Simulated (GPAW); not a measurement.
# TaN (P6_3/mmc) in GPAW: notebook

Runs on TaN. Level: LDA. Tasks: relaxation of cell and atoms.

Everything below comes from runs of GPAW 26.7.0. Logs are shortened: lines on timing, memory, paths and dates and some standing lists are left out, and cuts for length are marked. The log counts tension as positive stress, the text compression.

### 1 The crystal as given

Symmetry: P6_3/mmc, No. 194, hexagonal system. The conventional cell has a = 2.922 Å, b = 2.922 Å, c = 5.917 Å, α = 90.00°, β = 90.00°, γ = 120.00°. Ta (site symmetry -3m) has 6 N at 2.24 Å as nearest neighbours. N (site symmetry -6m2) is surrounded by 6 Ta at 2.24 Å.

The cell comes from a database or a generator and needn't be the stable form of this composition.

### 2 Relaxation of cell and atoms, LDA, target pressure 5 GPa, at which the enthalpy is minimised

run.py

```python
from ase.filters import FrechetCellFilter
from ase.io import read, write
from ase.optimize import BFGS
from ase.units import GPa
from gpaw import GPAW, PW

atoms = read('POSCAR')

calc = GPAW(mode=PW(800),
            xc='LDA',
            kpts={'size': (7, 7, 4), 'gamma': True},
            occupations={'name': 'fermi-dirac', 'width': 0.05},
            nbands=34,
            convergence={'density': 1e-05, 'forces': 0.0001},
            maxiter=150,
            txt='gpaw.txt')
atoms.calc = calc
opt = BFGS(FrechetCellFilter(atoms, scalar_pressure=5 * GPa), trajectory='relax.traj', logfile='-')
done = opt.run(fmax=0.02, steps=60)
calc.write('gs.gpw')
write('result.traj', atoms)
print('Converged:', done)
print('Cell:', atoms.cell.cellpar().round(4))
print('Volume:', round(atoms.get_volume(), 4))
print(atoms.get_scaled_positions().round(5))
```

POSCAR

```
TaN
1.0
    2.9217699809      0.0000000000      0.0000000000
   -1.4608849905      2.5303270275      0.0000000000
    0.0000000000      0.0000000000      5.9165150000
Ta N
2 2
Direct
    0.0000000000      0.0000000000      0.5000000000
    0.0000000000      0.0000000000      0.0000000000
    0.3333333333      0.6666666667      0.2500000000
    0.6666666667      0.3333333333      0.7500000000
```

Potentials or basis: the program's PAW data sets (release 1.2.1) made for this functional, pw.

The run is started by

```console
OMP_NUM_THREADS=1 python run.py
```

gpaw.txt:

```text
__  _  _
 | _ |_)|_||  |
 |__||  | ||/\| - 26.7.0

Input parameters:
  mode=PW(ecut=800.0),
  convergence={'density': 1e-05, 'forces': 0.0001},
  kpts=MonkhorstPack(size=(7, 7, 4), gamma=True),
  maxiter=150,
  nbands=34,
  occupations=Occupations(name='fermi-dirac', width=0.05),
  xc=XC(name='LDA')

Diagonalizing LCAO Hamiltonian
Converting LCAO to pw mode

           N

       Ta
        N

       Ta

Atoms  # Å, Bohr magnetons
|   | symbol |         x |        y |        z |    initial magnetic moments |
|---|--------|-----------|----------|----------|-----------------------------|
| 0 |     Ta |  0.000000 | 0.000000 | 2.958258 | ( 0.0000,  0.0000,  0.0000) |
| 1 |     Ta |  0.000000 | 0.000000 | 0.000000 | ( 0.0000,  0.0000,  0.0000) |
| 2 |      N | -0.000000 | 1.686885 | 1.479129 | ( 0.0000,  0.0000,  0.0000) |
| 3 |      N |  1.460885 | 0.843442 | 4.437386 | ( 0.0000,  0.0000,  0.0000) |

Unit cell  # Å
| periodic |         x |        y |        z |  lengths |     angles |
|----------|-----------|----------|----------|----------|------------|
|      yes |  2.921770 | 0.000000 | 0.000000 | 2.921770 |  90.000000 |
|      yes | -1.460885 | 2.530327 | 0.000000 | 2.921770 |  90.000000 |
|      yes |  0.000000 | 0.000000 | 5.916515 | 5.916515 | 120.000000 |

Number of symmetries: 12
Symmetry operations  # r_c * U_cc + t_c -> r_c
|    | kind |            matrix            |
|----|------|------------------------------|
|  0 |  σ   |  1, 1, 0,  0,-1, 0,  0, 0, 1 |
|  1 |  S6  |  1, 1, 0, -1, 0, 0,  0, 0,-1 |
|  2 |  E   |  1, 0, 0,  0, 1, 0,  0, 0, 1 |
|  3 |  C2  |  1, 0, 0, -1,-1, 0,  0, 0,-1 |
|  4 |  C2  |  0, 1, 0,  1, 0, 0,  0, 0,-1 |
|  5 |  C3  |  0, 1, 0, -1,-1, 0,  0, 0, 1 |
|  6 |  S6  |  0,-1, 0,  1, 1, 0,  0, 0,-1 |
|  7 |  σ   |  0,-1, 0, -1, 0, 0,  0, 0, 1 |
|  8 |  σ   | -1, 0, 0,  1, 1, 0,  0, 0, 1 |
|  9 |  i   | -1, 0, 0,  0,-1, 0,  0, 0,-1 |
| 10 |  C3  | -1,-1, 0,  1, 0, 0,  0, 0, 1 |
| 11 |  C2  | -1,-1, 0,  0, 1, 0,  0, 0,-1 |

BZ-sampling:
  Number of BZ points: 196
  Number of IBZ points: 28

  Monkhorst-Pack size: [7, 7, 4]
  Monkhorst-Pack shift: [0.0, 0.0, 0.125]

K-points  # in reciprocal-cell coordinates
|     |                                coordinates |     weight |
|-----|--------------------------------------------|------------|
|   0 | (  0.00000000,   0.00000000,   0.00000000) | 0.00510204 |
|   1 | (  0.00000000,   0.00000000,   0.25000000) | 0.01020408 |
|   2 | (  0.00000000,   0.00000000,   0.50000000) | 0.00510204 |
|   3 | (  0.14285714,   0.00000000,  -0.25000000) | 0.03061224 |
|   4 | (  0.14285714,   0.00000000,   0.00000000) | 0.03061224 |
|   5 | (  0.14285714,   0.00000000,   0.25000000) | 0.03061224 |
|   6 | (  0.14285714,   0.00000000,   0.50000000) | 0.03061224 |
|   7 | (  0.28571429,  -0.14285714,   0.00000000) | 0.03061224 |
|   8 | (  0.28571429,  -0.14285714,   0.25000000) | 0.06122449 |
|   9 | (  0.28571429,  -0.14285714,   0.50000000) | 0.03061224 |
| ... |                                            |            |
[... 145 lines left out ...]
Fermi level: 13.503
Eigenvalues  # (at kpt = [0.000, 0.000, 0.000])
| band index |      eig [eV] | occ [0-2] |
|------------|---------------|-----------|
|          0 |       -54.708 |     2.000 |
|        ... |               |           |
|         11 |         8.802 |     2.000 |
|         12 |         8.802 |     2.000 |
|         13 |         9.338 |     2.000 |
|         14 |        10.118 |     2.000 |
|         15 |        11.626 |     2.000 |
|         16 |        11.626 |     2.000 |
[... 8 lines left out ...]
|         25 |        19.472 |     0.000 |
|         26 |        19.472 |     0.000 |
|        ... |               |           |
|         33 |        30.638 |     0.000 |

No gap
No difference between direct/indirect transitions

Stress tensor  # eV/Ang^3
|        x |         y |         z |
|----------|-----------|-----------|
| 0.112871 |  0.000000 |  0.000000 |
| 0.000000 |  0.112871 | -0.000000 |
| 0.000000 | -0.000000 |  0.119147 |

Forces  # eV/Ang
|        x |       y |        z |
|----------|---------|----------|
|  0.00000 | 0.00000 |  0.00000 |  # Ta   0
|  0.00000 | 0.00000 |  0.00000 |  # Ta   1
|  0.00000 | 0.00000 |  0.00001 |  # N    2
| -0.00000 | 0.00000 | -0.00001 |  # N    3

Interpolating wave functions to new cell

           N

       Ta
        N

       Ta

Atoms  # Å, Bohr magnetons
|   | symbol |         x |        y |        z |    initial magnetic moments |
|---|--------|-----------|----------|----------|-----------------------------|
| 0 |     Ta | -0.000000 | 0.000000 | 2.940937 | ( 0.0000,  0.0000,  0.0000) |
| 1 |     Ta | -0.000000 | 0.000000 | 0.000000 | ( 0.0000,  0.0000,  0.0000) |
| 2 |      N | -0.000000 | 1.677419 | 1.470469 | ( 0.0000,  0.0000,  0.0000) |
| 3 |      N |  1.452688 | 0.838710 | 4.411406 | ( 0.0000,  0.0000,  0.0000) |

Unit cell  # Å
| periodic |         x |         y |         z |  lengths |     angles |
|----------|-----------|-----------|-----------|----------|------------|
|      yes |  2.905376 | -0.000000 | -0.000000 | 2.905376 |  90.000000 |
|      yes | -1.452688 |  2.516129 |  0.000000 | 2.905376 |  90.000000 |
|      yes | -0.000000 |  0.000000 |  5.881875 | 5.881875 | 120.000000 |

Number of symmetries: 12
Symmetry operations  # r_c * U_cc + t_c -> r_c
|    | kind |            matrix            |
|----|------|------------------------------|
|  0 |  σ   |  1, 1, 0,  0,-1, 0,  0, 0, 1 |
|  1 |  S6  |  1, 1, 0, -1, 0, 0,  0, 0,-1 |
|  2 |  E   |  1, 0, 0,  0, 1, 0,  0, 0, 1 |
|  3 |  C2  |  1, 0, 0, -1,-1, 0,  0, 0,-1 |
|  4 |  C2  |  0, 1, 0,  1, 0, 0,  0, 0,-1 |
|  5 |  C3  |  0, 1, 0, -1,-1, 0,  0, 0, 1 |
|  6 |  S6  |  0,-1, 0,  1, 1, 0,  0, 0,-1 |
|  7 |  σ   |  0,-1, 0, -1, 0, 0,  0, 0, 1 |
|  8 |  σ   | -1, 0, 0,  1, 1, 0,  0, 0, 1 |
[... 669 lines left out ...]
|        ... |               |           |
|         11 |         9.604 |     2.000 |
|         12 |         9.604 |     2.000 |
|         13 |        10.148 |     2.000 |
|         14 |        11.122 |     2.000 |
|         15 |        12.651 |     2.000 |
|         16 |        12.651 |     2.000 |
[... 8 lines left out ...]
|         25 |        21.111 |     0.000 |
|         26 |        21.111 |     0.000 |
|        ... |               |           |
|         33 |        32.371 |     0.000 |

No gap
No difference between direct/indirect transitions

Stress tensor  # eV/Ang^3
|         x |         y |         z |
|-----------|-----------|-----------|
| -0.025244 | -0.000000 | -0.000000 |
| -0.000000 | -0.025244 |  0.000000 |
| -0.000000 |  0.000000 | -0.041246 |

Forces  # eV/Ang
|       x |        y |        z |
|---------|----------|----------|
| 0.00000 | -0.00000 |  0.00000 |  # Ta   0
| 0.00000 | -0.00000 |  0.00000 |  # Ta   1
| 0.00000 |  0.00000 | -0.00001 |  # N    2
| 0.00000 | -0.00000 |  0.00001 |  # N    3

Interpolating wave functions to new cell

           N

       Ta
        N

       Ta

Atoms  # Å, Bohr magnetons
|   | symbol |         x |        y |        z |    initial magnetic moments |
|---|--------|-----------|----------|----------|-----------------------------|
| 0 |     Ta | -0.000000 | 0.000000 | 2.894267 | ( 0.0000,  0.0000,  0.0000) |
| 1 |     Ta |  0.000000 | 0.000000 | 0.000000 | ( 0.0000,  0.0000,  0.0000) |
| 2 |      N | -0.000000 | 1.648450 | 1.447133 | ( 0.0000,  0.0000,  0.0000) |
| 3 |      N |  1.427600 | 0.824225 | 4.341401 | ( 0.0000,  0.0000,  0.0000) |

Unit cell  # Å
| periodic |         x |         y |         z |  lengths |     angles |
|----------|-----------|-----------|-----------|----------|------------|
|      yes |  2.855199 | -0.000000 |  0.000000 | 2.855199 |  90.000000 |
|      yes | -1.427600 |  2.472675 | -0.000000 | 2.855199 |  90.000000 |
|      yes | -0.000000 | -0.000000 |  5.788535 | 5.788535 | 120.000000 |

Number of symmetries: 12
Symmetry operations  # r_c * U_cc + t_c -> r_c
|    | kind |            matrix            |
|----|------|------------------------------|
|  0 |  σ   |  1, 1, 0,  0,-1, 0,  0, 0, 1 |
|  1 |  S6  |  1, 1, 0, -1, 0, 0,  0, 0,-1 |
|  2 |  E   |  1, 0, 0,  0, 1, 0,  0, 0, 1 |
|  3 |  C2  |  1, 0, 0, -1,-1, 0,  0, 0,-1 |
|  4 |  C2  |  0, 1, 0,  1, 0, 0,  0, 0,-1 |
|  5 |  C3  |  0, 1, 0, -1,-1, 0,  0, 0, 1 |
|  6 |  S6  |  0,-1, 0,  1, 1, 0,  0, 0,-1 |
|  7 |  σ   |  0,-1, 0, -1, 0, 0,  0, 0, 1 |
|  8 |  σ   | -1, 0, 0,  1, 1, 0,  0, 0, 1 |
[... 126 lines left out ...]
xc functional:
  name: None

convergence criteria:
- Maximum integral of absolute [dens]ity change: 1e-05 electrons / valence electron
- Maximum change in the atomic [forces] across last 2 cycles: 0.0001 eV/Ang OR
Maximum error relative to the maximum force is below inf
- Maximum [total energy] change in last 3 cyles: 0.0005 eV / valence electron
- Maximum integral of absolute [eigenst]ate change: 4e-08 eV^2 / valence electron
maximum number of iterations: 150

SCF iterations
|iter     | |      energy | eigst |  dens |force |
|---------|-|-------------|-------|-------|------|
|iter:   1| |  -45.096416 | -3.75 |       |      |
|iter:   2| |  -45.096414 | -6.82 | -3.34 |      |
|iter:   3| |  -45.096415c| -6.28 | -3.37 |      |
|iter:   4| |  -45.096407c| -6.93 | -3.98 |      |
|iter:   5| |  -45.096410c| -7.59c| -4.14 |      |
|iter:   6| |  -45.096410c| -7.93c| -4.53 |      |
|iter:   7| |  -45.096410c| -8.29c| -4.69 |      |
|iter:   8| |  -45.096410c| -9.44c| -5.60c|      |
|iter:   9| |  -45.096410c|-10.32c| -6.12c|-4.53c|

Converged in 9 steps
Energy contributions relative to reference atoms: (reference = -850786.388051)

Energy contributions:
  Kinetic:          55.864552
  Coulomb:         -54.172743
  Zero:             -0.361720
  External:          0.000000
  Xc:              -46.421080
  Entropy:          -0.010839
  Spinorbit:         0.000000
  ----------------------------
  Free energy:     -45.101830
  Extrapolated:    -45.096410

dipole moment: (-10.248035, -17.750117, -20.776525)  # |e|*Ang

Fermi level: 14.608
Eigenvalues  # (at kpt = [0.000, 0.000, 0.000])
| band index |      eig [eV] | occ [0-2] |
|------------|---------------|-----------|
|          0 |       -53.424 |     2.000 |
|        ... |               |           |
|         11 |         9.608 |     2.000 |
|         12 |         9.608 |     2.000 |
|         13 |        10.142 |     2.000 |
|         14 |        11.117 |     2.000 |
|         15 |        12.652 |     2.000 |
|         16 |        12.652 |     2.000 |
[... 8 lines left out ...]
|         25 |        21.101 |     0.000 |
|         26 |        21.101 |     0.000 |
|        ... |               |           |
|         33 |        32.365 |     0.000 |
[... 234 lines left out ...]
|         16 |        12.678 |     2.000 |
[... 8 lines left out ...]
|         25 |        21.097 |     0.000 |
|         26 |        21.097 |     0.000 |
|        ... |               |           |
|         33 |        32.379 |     0.000 |

No gap
No difference between direct/indirect transitions

Stress tensor  # eV/Ang^3
|         x |         y |         z |
|-----------|-----------|-----------|
| -0.030343 | -0.000000 |  0.000000 |
| -0.000000 | -0.030343 | -0.000000 |
|  0.000000 | -0.000000 | -0.030623 |

Forces  # eV/Ang
|        x |        y |        z |
|----------|----------|----------|
|  0.00000 | -0.00000 |  0.00000 |  # Ta   0
|  0.00000 |  0.00000 |  0.00000 |  # Ta   1
| -0.00000 |  0.00000 | -0.00001 |  # N    2
|  0.00000 | -0.00000 |  0.00001 |  # N    3

# Writing to gs.gpw (mode='')
```

It took 3.1 min on 1 thread of Arm Neoverse V1, shared host; peak memory 0.36 GiB.

Results:

```yaml
Free_energy: -45.1016 eV
Relaxed_volume: 10.21 Å³/atom
Relaxed_cell: a = 2.852 Å, b = 2.852 Å, c = 5.799 Å, α = 90.00°, β = 90.00°, γ = 120.00°
Space_group_after_relaxing_to_0.05_Å: P6_3/mmc (No. 194)
Energy_change_on_relaxing_the_enthalpy_is_what_falls: -30.9 meV/atom
Ionic_steps: 6
Pressure_after_relaxing: 4.9 GPa
Band_gap_on_the_k_mesh: none (metal or under the smearing width)
```

Step by step:
```csv
step,energy change (eV),largest force (eV/Å),pressure (GPa),volume (Å³)
1,0.0000,0.0000,-18.42,43.74
2,-0.0706,0.0000,-13.20,43.00
3,-0.1154,0.0000,6.68,40.68
4,-0.1230,0.0000,4.90,40.86
5,-0.1236,0.0000,4.78,40.87
6,-0.1235,0.0000,4.88,40.84
```

Final structure:
```yaml
crystal:
  lattice:
    - [2.85190, 0.00000, 0.00000]
    - [-1.42595, 2.46981, 0.00000]
    - [0.00000, 0.00000, 5.79883]
  atoms:
    - { symbol: Ta, position: [0.00000, 0.00000, 0.50000] }
    - { symbol: Ta, position: [0.00000, 0.00000, 0.00000] }
    - { symbol: N, position: [0.33333, 0.66667, 0.25000] }
    - { symbol: N, position: [0.66667, 0.33333, 0.75000] }
```

Caveat: the real-space grid changes only in steps as the cell moves. Spin-orbit coupling is left out, which matters for the levels of Ta.

### 3 Relaxation of cell and atoms, LDA, target pressure 10 GPa, at which the enthalpy is minimised

run.py, as its differences from that of step 2:

```diff
@@ -1,3 +1,4 @@
+from ase import Atoms
 from ase.filters import FrechetCellFilter
-from ase.io import read, write
+from ase.io import write
 from ase.optimize import BFGS
@@ -6,3 +7,11 @@
 
-atoms = read('POSCAR')
+atoms = Atoms(['Ta', 'Ta', 'N', 'N'],
+              cell=[[2.9217699809, 0.0, 0.0],
+                    [-1.4608849905, 2.5303270275, 0.0],
+                    [0.0, 0.0, 5.916515]],
+              scaled_positions=[[0.0, 0.0, 0.5],
+                                [0.0, 0.0, 0.0],
+                                [0.3333333333, 0.6666666667, 0.25],
+                                [0.6666666667, 0.3333333333, 0.75]],
+              pbc=True)
 
@@ -17,3 +26,3 @@
 atoms.calc = calc
-opt = BFGS(FrechetCellFilter(atoms, scalar_pressure=5 * GPa), trajectory='relax.traj', logfile='-')
+opt = BFGS(FrechetCellFilter(atoms, scalar_pressure=10 * GPa), trajectory='relax.traj', logfile='-')
 done = opt.run(fmax=0.02, steps=60)
```

Potentials or basis: the program's PAW data sets (release 1.2.1) made for this functional, pw.

The run is started by

```console
OMP_NUM_THREADS=1 python run.py
```

gpaw.txt:

```text
__  _  _
 | _ |_)|_||  |
 |__||  | ||/\| - 26.7.0

Input parameters:
  mode=PW(ecut=800.0),
  convergence={'density': 1e-05, 'forces': 0.0001},
  kpts=MonkhorstPack(size=(7, 7, 4), gamma=True),
  maxiter=150,
  nbands=34,
  occupations=Occupations(name='fermi-dirac', width=0.05),
  xc=XC(name='LDA')

Diagonalizing LCAO Hamiltonian
Converting LCAO to pw mode

           N

       Ta
        N

       Ta

Atoms  # Å, Bohr magnetons
|   | symbol |         x |        y |        z |    initial magnetic moments |
|---|--------|-----------|----------|----------|-----------------------------|
| 0 |     Ta |  0.000000 | 0.000000 | 2.958258 | ( 0.0000,  0.0000,  0.0000) |
| 1 |     Ta |  0.000000 | 0.000000 | 0.000000 | ( 0.0000,  0.0000,  0.0000) |
| 2 |      N | -0.000000 | 1.686885 | 1.479129 | ( 0.0000,  0.0000,  0.0000) |
| 3 |      N |  1.460885 | 0.843442 | 4.437386 | ( 0.0000,  0.0000,  0.0000) |

Unit cell  # Å
| periodic |         x |        y |        z |  lengths |     angles |
|----------|-----------|----------|----------|----------|------------|
|      yes |  2.921770 | 0.000000 | 0.000000 | 2.921770 |  90.000000 |
|      yes | -1.460885 | 2.530327 | 0.000000 | 2.921770 |  90.000000 |
|      yes |  0.000000 | 0.000000 | 5.916515 | 5.916515 | 120.000000 |

Number of symmetries: 12
Symmetry operations  # r_c * U_cc + t_c -> r_c
|    | kind |            matrix            |
[... 737 lines left out ...]

Unit cell  # Å
| periodic |         x |         y |        z |  lengths |     angles |
|----------|-----------|-----------|----------|----------|------------|
|      yes |  2.843790 | -0.000000 | 0.000000 | 2.843790 |  90.000000 |
|      yes | -1.421895 |  2.462795 | 0.000000 | 2.843790 |  90.000000 |
|      yes | -0.000000 | -0.000000 | 5.763085 | 5.763085 | 120.000000 |

Number of symmetries: 12
Symmetry operations  # r_c * U_cc + t_c -> r_c
|    | kind |            matrix            |
|----|------|------------------------------|
|  0 |  σ   |  1, 1, 0,  0,-1, 0,  0, 0, 1 |
|  1 |  S6  |  1, 1, 0, -1, 0, 0,  0, 0,-1 |
|  2 |  E   |  1, 0, 0,  0, 1, 0,  0, 0, 1 |
|  3 |  C2  |  1, 0, 0, -1,-1, 0,  0, 0,-1 |
|  4 |  C2  |  0, 1, 0,  1, 0, 0,  0, 0,-1 |
|  5 |  C3  |  0, 1, 0, -1,-1, 0,  0, 0, 1 |
|  6 |  S6  |  0,-1, 0,  1, 1, 0,  0, 0,-1 |
|  7 |  σ   |  0,-1, 0, -1, 0, 0,  0, 0, 1 |
|  8 |  σ   | -1, 0, 0,  1, 1, 0,  0, 0, 1 |
[... 384 lines left out ...]
SCF iterations
|iter     | |      energy | eigst |  dens |force |
|---------|-|-------------|-------|-------|------|
|iter:   1| |  -45.071825 | -3.67 |       |      |
|iter:   2| |  -45.071821 | -6.73 | -3.32 |      |
|iter:   3| |  -45.071815c| -6.41 | -3.35 |      |
|iter:   4| |  -45.071806c| -6.88 | -3.94 |      |
|iter:   5| |  -45.071809c| -7.62c| -4.16 |      |
|iter:   6| |  -45.071809c| -7.99c| -4.57 |      |
|iter:   7| |  -45.071809c| -8.26c| -4.70 |      |
|iter:   8| |  -45.071809c| -9.50c| -5.62c|      |
|iter:   9| |  -45.071809c|-10.41c| -6.18c|-4.55c|

Converged in 9 steps
Energy contributions relative to reference atoms: (reference = -850786.388051)

Energy contributions:
  Kinetic:          61.681031
  Coulomb:         -59.022012
  Zero:             -0.366000
  External:          0.000000
  Xc:              -47.359465
  Entropy:          -0.010725
  Spinorbit:         0.000000
  ----------------------------
  Free energy:     -45.077171
  Extrapolated:    -45.071809
[... 278 lines left out ...]
Stress tensor  # eV/Ang^3
|         x |         y |         z |
|-----------|-----------|-----------|
| -0.062052 | -0.000000 |  0.000000 |
| -0.000000 | -0.062052 |  0.000000 |
|  0.000000 |  0.000000 | -0.062109 |

Forces  # eV/Ang
|       x |        y |        z |
|---------|----------|----------|
| 0.00000 | -0.00000 |  0.00000 |  # Ta   0
| 0.00000 | -0.00000 |  0.00000 |  # Ta   1
| 0.00000 |  0.00000 | -0.00004 |  # N    2
| 0.00000 | -0.00000 |  0.00004 |  # N    3

# Writing to gs.gpw (mode='')
```

It took 3.2 min on 1 thread of Arm Neoverse V1, shared host; peak memory 0.29 GiB.

Results:

```yaml
Free_energy: -45.0758 eV
Relaxed_volume: 10.08 Å³/atom
Relaxed_cell: a = 2.839 Å, b = 2.839 Å, c = 5.779 Å, α = 90.00°, β = 90.00°, γ = 120.00°
Space_group_after_relaxing_to_0.05_Å: P6_3/mmc (No. 194)
Energy_change_on_relaxing_the_enthalpy_is_what_falls: -24.4 meV/atom
Ionic_steps: 6
Pressure_after_relaxing: 9.9 GPa
Band_gap_on_the_k_mesh: none (metal or under the smearing width)
```

Step by step:
| step | energy change (eV) | largest force (eV/Å) | pressure (GPa) | volume (Å³) |
| --- | --- | --- | --- | --- |
| 1 | 0.0000 | 0.0000 | -18.42 | 43.74 |
| 2 | -0.0824 | 0.0000 | -12.03 | 42.84 |
| 3 | -0.0799 | 0.0000 | 12.42 | 40.12 |
| 4 | -0.0983 | 0.0000 | 9.84 | 40.36 |
| 5 | -0.0990 | 0.0000 | 9.76 | 40.37 |
| 6 | -0.0978 | 0.0000 | 9.94 | 40.33 |

Final structure:
```
Ta N
1.0
     2.83884    0.00000    0.00000
    -1.41942    2.45851    0.00000
     0.00000    0.00000    5.77905
Ta N
2 2
Direct
  0.00000 0.00000 0.50000
  0.00000 0.00000 0.00000
  0.33333 0.66667 0.25000
  0.66667 0.33333 0.75000
```

Caveat: the real-space grid changes only in steps as the cell moves. The run has no spin-orbit coupling, so splittings on Ta are missing.
